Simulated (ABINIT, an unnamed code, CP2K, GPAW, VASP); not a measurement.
**One calculation of MnPt2, 5 ways**

```
Pt Mn
1.0
     2.85840    0.00000    0.00000
    -1.42920    2.47545    0.00000
     0.00000    0.00000    6.53250
Pt Mn
2 1
Direct
  0.66851 0.34989 0.31522
  0.34493 0.66798 0.68071
  0.96916 0.97238 0.99415
```

The cell comes from a database or a generator and needn't be the stable form of this composition.

Atoms were shifted at random by some hundredths of an Å from the given cell, which wasn't relaxed again for these runs.

Alike in all runs: task single point; functional PBE; k mesh 11 × 11 × 4; occupations fermi-dirac, width 0.05 eV; collinear spin, ferromagnetic start; no spin-orbit coupling. Pressure is positive in compression and, in plane waves, holds the error of the finite cutoff.

| program and potentials | plane-wave cutoff (eV) | notes | pressure (GPa) | net moment per atom (μB) | largest force (eV/Å) |
| --- | --- | --- | --- | --- | --- |
| CP2K, GTH_POTENTIALS Pt GTH-PBE-q18, Mn GTH-PBE-q15; TZVP-MOLOPT-SR-GTH basis | - | atomic basis; 17 valence electrons an atom on average | 0.44 | 1.56 | 0.470 |
| ABINIT, JTH PAW PBE v2.0 | 707 | 11.67 valence electrons an atom on average | 0.12 | 1.52 | 0.442 |
| GPAW, GPAW PAW data sets (gpaw-data 1.2.1) | 600 | 15.67 valence electrons an atom on average | -0.12 | 1.51 | 0.445 |
| unnamed code, all-electron LAPW, scalar-relativistic | - | - | -0.28 | 1.52 | 0.435 |
| VASP, PBE PAW files Mn_pv, Pt, 520 eV | 520 | 11 valence electrons an atom on average | ? | ? | ? |

Estimate from the other rows what the run with VASP, PBE PAW files Mn_pv, Pt, 520 eV gave.

Pressure -0.45 GPa; net moment per atom 1.52 μB; largest force 0.436 eV/Å. The other rows, which needn't bracket it: pressure -0.28 to 0.44; net moment per atom 1.51 to 1.56; largest force 0.435 to 0.470.

How long it took:

|  | CP2K | ABINIT | GPAW | unnamed code | VASP |
| --- | --- | --- | --- | --- | --- |
| wall time | - | - | - | 262 s | - |
| run on | 1 thread | 4 cores (one MPI rank each) | 1 thread | 4 threads | 1 core |
| processor | Intel Xeon Platinum 8259CL (Skylake/Cascade Lake) | Arm Neoverse V2 | AMD EPYC 7B13 (Zen 3) | Intel Xeon Platinum 8559C (Emerald Rapids) | AMD EPYC 7R13 (Zen 3) |
| launch command | `OMP_NUM_THREADS=1 cp2k.psmp -i mnpt2_scf.inp -o mnpt2_scf.out` | `mpirun --bind-to none -np 4 abinit run.abi > log 2>&1` | `OMP_NUM_THREADS=1 python run.py` | `dft run input.yaml --threads 4 --pin off --max-ram 12288MiB --backend cpu --events-out ev --progress --plain --runs-dir out` | `mpirun -np 1 vasp_std > vasp.out` |

Timed once on a shared host, so it is rough. A time includes anything else that the run computed. The unnamed code was a development build.
